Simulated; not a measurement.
## Relativity in Tm

```
Tm
1.0
    -1.97055    1.97055    1.97055
     1.97055   -1.97055    1.97055
     1.97055    1.97055   -1.97055
Tm
1
Direct
  0.00000 0.00000 0.00000
```

The cell is the one relaxed in the Materials Project (mp-10661), not relaxed further here; entries there can be hypothetical.

Spin polarisation is left out, and whether a magnetic state lies lower isn't shown here. Semilocal functionals without U also describe localised f shells poorly.

One fixed cell is solved with r²SCAN by all-electron LAPW under different relativistic treatments. Pressure is positive in compression.

No spin–orbit coupling, which matters for the heavy atoms here.

Numerical set-up: a Γ-centred 12×12×12 k mesh, Fermi–Dirac smearing of 0.08 eV, basis error target 0.5 meV/atom, no spin polarisation.

```
                                             setting  P (GPa)
                                 scalar-relativistic     2.28
                                    non-relativistic        ?
                   scalar-relativistic, point nuclei     2.27
scalar-relativistic, inner shells corrected to Dirac     2.29
```

Question: Give the missing entry: row "non-relativistic", column "P (GPa)".

Answer: 10.10.

Timing: 4 timed runs behind this needed 11 to 41 s of wall time each, on one thread (processor not recorded). The program was a development build.
